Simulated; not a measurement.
## Ti on a Sn site in ZnSnO$_{3}$

Computed with DFT PBE, scalar-relativistic, plane waves, PAW. (420 eV cutoff, 2×2×2 k-mesh, shifted by half a step, Gaussian smearing of 0.01 eV, collinear spin)

Host crystal, relaxed:

```
CELL_PARAMETERS angstrom
2.68581 1.55065 4.75938
-2.68581 1.55065 4.75938
0.00000 -3.10131 4.75938
ATOMIC_POSITIONS crystal
Zn 0.36636 0.36636 0.36636
Zn 0.63364 0.63364 0.63364
Sn 0.15017 0.15017 0.15017
Sn 0.84983 0.84983 0.84983
O 0.05055 0.44547 0.75978
O 0.75978 0.05055 0.44547
O 0.44547 0.75978 0.05055
O 0.94945 0.55453 0.24022
O 0.55453 0.24022 0.94945
O 0.24022 0.94945 0.55453
```

Supercell of 40 atoms, rows in host cell vectors: 1 -1 1; 1 1 -1; -1 1 1. Atoms relax at the host's cell from a start displaced at random by 0.05 Å near the defect, so other minima may exist. The cell is small, so energies carry finite-size errors of tenths of an eV. The host's Kohn–Sham gap is 1.32 eV. Atoms are taken from and returned to the elements' standard states. Charged cells are corrected for image charges with the computed static dielectric tensor (mean 16.6) and aligned with the host's potential at far atoms (alignment terms reach 0.33 eV; the program doubts the alignment in some charges, where it is up to 0.12 eV). No band-filling term is added, and the Fermi level counts from the host's valence band top.

Starting moments were lost in some runs.

Defect: Ti on a Sn site at (0.150, 0.150, 0.150) of the host cell.

(1) What is the formation energy of the neutral defect?

(2) Does the neutral defect carry a moment, and how do its surroundings relax?

(3) Charges +1, 0, -1 were computed. Which is stable where in the gap?

Answers

(1) -4.15 eV.

(2) It adds no moment. The nearest neighbours before are 3 O at 2.07 Å, 3 O at 2.14 Å; after relaxation the atoms near the site are 3 O at 1.90 Å, 3 O at 2.13 Å; the largest move is 0.17 Å.

(3) Among the charges computed the stable one is 0 at the valence band top and stays so across the gap. In charge +1, -1 the extra carrier would gain by moving to a band edge of the host, so it isn't bound in the gap. In charge -1 the cell has partly filled bands: a level of the defect may be part filled, the carrier may sit in the host's bands, or levels may cross between the k points, so transitions that involve it are doubtful. Levels between neighbouring charges: (+1/0) -0.07 eV, (0/-1) 2.86 eV.

Timing: 8 of the runs behind this (inputs of 2 to 40 atoms) needed 3.1 s to 20 min of wall time each (median 25 s), on 1 to 4 threads of Arm Neoverse V1 or Intel Xeon Platinum 8488C (Sapphire Rapids), where recorded. Among them: PBE single point, 3.1 s on 4 threads; PBE relaxation (3 runs), 5.7 to 20 min each on 4 threads. Launch command of the longest: `dft run input.yaml --threads 4 --pin off --max-ram 10240MiB --backend cpu --events-out ev --progress --plain --runs-dir out`. Each time covers all that its run computed. Some machines were shared, and the program was a development build.
